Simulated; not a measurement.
An input for the program (NiO2):

The input input.yaml:

```yaml
crystal:
  lattice: { a: 2.79878187, b: 2.79878187, c: 4.618273, alpha: 90.0, beta: 90.0, gamma: 120.0 }
  space_group: 164
  setting: { hermann_mauguin: P-3m1 }
  reduce_to_primitive: true
  atoms:
    - { symbol: Ni, position: [0.0, 0.0, 0.5], spin: 1.0 }
    - { symbol: O, position: [0.3333333333, 0.6666666667, 0.293961] }
kpoints:
  mp_grid: { kspacing: 0.25 }
scf:
  occupations: { method: fermi_dirac, width: 0.15 }
  algorithm: direct_min
hamiltonian:
  xc: pbesol
  pseudopotentials: { kind: all_electron, datasets: crystal }
magnetization:
  spin_polarized: true
output:
  forces: true
  stress: true
  eigenvalues: true
  write_potential: true
  volumetric_format: npy
```

Potentials or basis: all-electron PAW datasets made for the crystal.

Launch:

```sh
$ dft run input.yaml --threads 4 --pin off --max-ram 10240MiB --backend cpu --events-out ev --progress --plain --runs-dir out
```

Question: What does the program do with it?

Answer: The run stopped without a result. It printed:

Output:

```text
Error: hamiltonian.pseudopotentials.datasets: crystal, beside a feature not held to (scf.algorithm: direct_min / scf.convergence.dm_fallback; scf.algorithm: direct_min) — the datasets of this kind: all_electron run are made for its crystal, and no such run has been held to what stands beside, or a reason given rules it out; change each as told or leave it out, or set another kind (and leave the keys of all_electron out)
```

The run behind this (3 atoms in its input) lasted 0.8 s of wall time on 4 threads of Arm Neoverse V1, with a peak memory of 0.13 GiB. The host was shared, and the program was a development build.
